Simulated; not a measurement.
# What moves the field gradients of Ga2S3?

Cell of run 1: a COD entry, atoms as given.

Space group Cc (No. 9); a = 11.1070, b = 6.3950, c = 7.0210 Å, β = 121.17°.

```csv
site,Wyckoff,site symmetry,x,y,z
Ga1,4a,1,0.5421,0.9023,0.1251
Ga3,4a,1,0.2003,0.9321,0.1156
S5,4a,1,0.4950,0.5861,0.9838
S7,4a,1,0.3378,0.9075,0.4999
S9,4a,1,0.6741,0.0840,0.0084
```

One atom of each set is listed; the run and its k-mesh use a cell of 10 atoms with edges of 6.41, 6.41, 7.02 Å.

Relaxed positions (PBE, cell held):

Ga1 (0.5415, 0.9028, 0.1242)
Ga3 (0.2001, 0.9322, 0.1158)
S5 (0.4923, 0.5843, 0.9804)
S7 (0.3385, 0.9012, 0.5026)
S9 (0.6770, 0.0818, 0.0098)

All runs are DFT with the program (plane waves and PAW, scalar-relativistic unless spin–orbit coupling is named, Γ-centred meshes, Fermi–Dirac smearing where given) in this cell.

Run 1: PBE, atoms as given; 420 eV, 8×8×7 k-points, smearing 0.02 eV.
Run 2: PBE, atoms relaxed; 420 eV, 8×8×7 k-points, smearing 0.02 eV.
Run 3: r2SCAN, at the relaxed atoms; 500 eV, 8×8×7 k-points, smearing 0.02 eV.
Run 4: PBE with spin–orbit coupling, at the relaxed atoms; 420 eV, 8×8×7 k-points, smearing 0.02 eV.
Run 5: LDA, at the relaxed atoms; 420 eV, 8×8×7 k-points, smearing 0.02 eV.
Run 6: PBEsol, at the relaxed atoms; 420 eV, 8×8×7 k-points, smearing 0.02 eV.

(1) What does each run give, and what moves the gradients most?

## Answers

(1) 

```csv
run,Ga1 V_zz (η),S5 V_zz (η),S7 V_zz (η),S9 V_zz (η)
1,-5.61 (0.38),-14.94 (0.53),-9.99 (0.10),-10.12 (0.06)
2,-5.40 (0.33),-15.42 (0.49),-9.37 (0.11),-9.57 (0.04)
3,-5.59 (0.33),-15.13 (0.50),-9.30 (0.10),-9.45 (0.04)
4,-5.39 (0.33),-15.43 (0.49),-9.38 (0.11),-9.57 (0.04)
5,-5.34 (0.34),-15.41 (0.48),-9.33 (0.11),-9.53 (0.05)
6,-5.34 (0.34),-15.12 (0.49),-9.22 (0.11),-9.42 (0.04)
```

V_zz in 10²¹ V/m²; 4 of the 5 sets of like atoms are followed. Against run 1, the gradient tensors on these sites move by at most 0.63 in run 2 (S7), 0.70 in run 3 (S7), 0.63 in run 4 (S7), 0.67 in run 5 (S7), 0.78 in run 6 (S7). Taken one at a time, the positions of the atoms (as given or relaxed) move the tensors on these sites by up to 0.63 (largest principal value of the change, on S7), the functional (between the two that differ most) by 0.31 (S5), spin–orbit coupling by 0.01.

In runs 1, 3, 5 the atoms aren't at the calculated equilibrium (largest force 0.32, 0.33, 0.30 eV/Å).

Run times: 6 timed runs behind this (inputs of 10 atoms) took 35 s to 8 min of wall time each (median 56 s), on 4 threads of Intel Xeon Platinum 8488C (Sapphire Rapids). Launch command: `dft run input.yaml --threads 4 --pin off --max-ram 8192MiB --backend cpu --events-out ev --progress --plain --runs-dir out`. The hosts were shared, and the program was a development build.
